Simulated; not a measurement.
**TaRu: phonons with PBEsol**

Crystal: TaRu.

```
CELL_PARAMETERS angstrom
1.65412 -2.34161 0.00000
1.65412 2.34161 0.00000
0.00000 0.00000 4.16242
ATOMIC_POSITIONS crystal
Ta 0.50000 0.50000 0.50000
Ru 0.00000 0.00000 0.00000
```

The cell comes from a database or a generator and needn't be the stable form of this composition.

```
Program                             : unnamed code
Task                                : phonons
Functional                          : PBEsol
Potentials or basis                 : built-in PAW
Cutoff                              : 420 eV (not typed: the program's choice for these potentials)
k mesh                              : 8 × 8 × 6
Occupations                         : fermi-dirac, width 0.05 eV
Spin                                : no spin polarisation
q mesh                              : 2 × 2 × 2
Path                                : [["G", "X", "S", "R", "A", "Z", "G", "Y", "X1", "A1", "T", "Y"], ["Z", "T"]]
Points for each segment of the path : 8
```

```yaml
Band_gap_on_the_k_mesh: none (metal or under the smearing width)
Highest_phonon_frequency: 198 cm⁻¹
Most_unstable_mode: 89i cm⁻¹
```

Levels at points of the mesh, in eV from the Fermi level:
| k point | band 10 | band 11 | band 12 | band 13 | band 14 | band 15 | band 16 | band 17 | band 18 | band 19 |
| --- | --- | --- | --- | --- | --- | --- | --- | --- | --- | --- |
| (0.00, 0.00, 0.00) | -5.45 | -3.64 | -2.67 | -1.61 | -0.33 | -0.30 | 0.99 | 2.47 | 3.54 | 3.71 |
| (0.00, 0.00, -0.50) | -5.22 | -3.01 | -1.88 | -1.33 | -1.02 | -0.72 | -0.49 | 0.06 | 2.36 | 2.57 |
| (0.00, -0.50, 0.00) | -4.03 | -3.06 | -2.63 | -1.88 | -1.52 | -0.74 | 0.01 | 2.85 | 3.45 | 3.93 |
| (0.00, -0.50, -0.50) | -5.23 | -3.41 | -3.05 | -0.29 | 0.59 | 0.88 | 1.23 | 2.33 | 3.66 | 4.02 |
| (-0.50, -0.50, 0.00) | -5.36 | -5.09 | -4.10 | 0.52 | 1.10 | 1.89 | 3.08 | 4.03 | 5.26 | 6.55 |
| (-0.50, -0.50, -0.50) | -3.66 | -3.62 | -2.94 | -2.06 | -1.09 | 0.15 | 1.15 | 1.74 | 6.44 | 6.82 |

Phonon frequencies in cm⁻¹ (negative: imaginary):
```csv
q point,frequencies
"(0.000, 0.000, 0.000)",0 0 0 126 128 191
"(0.000, 0.000, -0.500)",60 94 102 130 143 172
"(0.000, -0.500, 0.000)",21 103 127 134 162 185
"(0.000, -0.500, -0.500)",-89 91 99 150 187 198
"(-0.500, -0.500, 0.000)",-56 67 120 137 157 195
"(-0.500, -0.500, -0.500)",91 130 139 151 163 179
```

Wall time 100 s on 2 threads of Arm Neoverse V1, on a shared host, peak memory 0.57 GiB.

Caveat: some modes are imaginary; the q mesh is small, so phonon branches between its points and thermal values are rough. Spin-orbit coupling is left out, which matters for the levels of Ta.
